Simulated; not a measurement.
## Compressing MoS$_{2}$

Level of theory: DFT PBEsol, scalar-relativistic, plane waves, PAW. Run with 420 eV cutoff, 12×12×2 k-mesh, Gaussian smearing of 0.02 eV, no spin polarisation.

The relaxed crystal:

```
CELL_PARAMETERS angstrom
3.14139 0.00000 0.00000
-1.57069 2.72052 0.00000
0.00000 0.00000 12.58509
ATOMIC_POSITIONS crystal
Mo 0.66667 0.33333 0.25000
Mo 0.33333 0.66667 0.75000
S 0.66667 0.33333 0.62612
S 0.33333 0.66667 0.37388
S 0.66667 0.33333 0.87388
S 0.33333 0.66667 0.12612
```

Cell and atoms are relaxed at each pressure within the symmetry of the start, at zero temperature, so transitions that lower the symmetry aren't seen. The k-mesh given is that at zero pressure and may differ at others. a, b and c are the lengths of the cell vectors above. Gaps are Kohn–Sham gaps over the whole zone.

| P (GPa) | V (Å³/atom) | V/V0 | a (Å) | b (Å) | c (Å) |
| --- | --- | --- | --- | --- | --- |
| 0 | 17.93 | 1.000 | 3.141 | 3.141 | 12.585 |
| 1 | 17.31 | 0.965 | 3.133 | 3.133 | 12.217 |
| 4 | 16.39 | 0.915 | 3.110 | 3.110 | 11.746 |
| 12 | 15.14 | 0.845 | 3.055 | 3.055 | 11.240 |
| 25 | 13.95 | 0.778 | 2.985 | 2.985 | 10.849 |
| 50 | 12.51 | 0.698 | 2.880 | 2.880 | 10.447 |
| 90 | 11.13 | 0.621 | 2.758 | 2.758 | 10.139 |

Task: What bulk modulus and pressure derivative fit these points?

Result: A third-order Birch–Murnaghan fit gives B0 = 44 GPa and B0' = 6.4.

Task: Which cell vector or vectors give way most up to 90 GPa?

Result: c: the changes are a -12.2 %, b -12.2 %, c -19.4 %.

Task: What does pressure do to the gap?

Result: The gaps are 0.97 eV at 0 GPa, 0.80 eV at 1 GPa, 0.54 eV at 4 GPa, 0.18 eV at 12 GPa, metal at 25 GPa, metal at 50 GPa, metal at 90 GPa. It closes between 12 and 25 GPa.

Cost: 11 of the runs behind this (inputs of 6 atoms) took 10 to 72 s of wall time each (median 36 s), on one thread of Arm Neoverse V1 or Intel Xeon 6975P-C (Granite Rapids). Among them: PBEsol cell relaxation, 11 s. Launch command: `dft run input.yaml --threads 1 --pin off --max-ram 2560MiB --backend cpu --events-out ev --progress --plain --runs-dir out`. The hosts were shared, and the program was a development build.
